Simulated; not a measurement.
# YN under changes of volume

One of the cells (14.500 Å³/atom); the others are scaled copies at fixed shape and fractional positions:

```xyz
2
Lattice="0.0000 2.4385 2.4385 2.4385 0.0000 2.4385 2.4385 2.4385 0.0000" Properties=species:S:1:pos:R:3 pbc="T T T"
Y     0.0000    0.0000    0.0000
N     2.4385    2.4385    2.4385
```

* Program: an electronic-structure code
* Functional: LDA
* Potentials or basis: all-electron LAPW, scalar-relativistic
* Cutoff: 245 eV (chosen from the basis error)
* Basis error allowed: 0.001 eV/atom
* k mesh: 9 × 9 × 9
* Occupations: fermi-dirac, width 0.05 eV
* Spin: no spin polarisation

```tsv
volume (Å³/atom)	energy over the lowest point (meV/atom)	pressure (GPa)
13.630	?	?
13.920	0.00	1.1
14.210	1.43	-2.6
14.500	9.18	-5.9
14.790	22.63	-8.9
15.080	41.18	-11.6
15.370	64.32	-14.0
```

What does the run at 13.630 Å³/atom give?

Energy over the lowest point 5.62 meV/atom; pressure 5.2 GPa.

Worked out: A Birch-Murnaghan fit of order 3 (a polynomial in V^(-2/3)) to the other rows has its minimum at 14.00 Å³/atom with B0 = V·E''(V) = 182 GPa and B' = 4.2. It gives 5.63 meV/atom at 13.630 Å³/atom, against the run's 5.62, and -dE/dV = 5.2 GPa, against 5.2.

Energies are extrapolated to zero smearing.

Cost: 7 timed runs behind this (LDA single point; inputs of 2 atoms) took 7 to 8.1 s of wall time each (median 7.4 s), on one thread of AMD EPYC 7R43 (Zen 3). Launch command: `dft run input.yaml --threads 1 --pin off --max-ram 3072MiB --backend cpu --events-out ev --progress --plain --runs-dir out`. The hosts were shared with other jobs. The program was a development build.
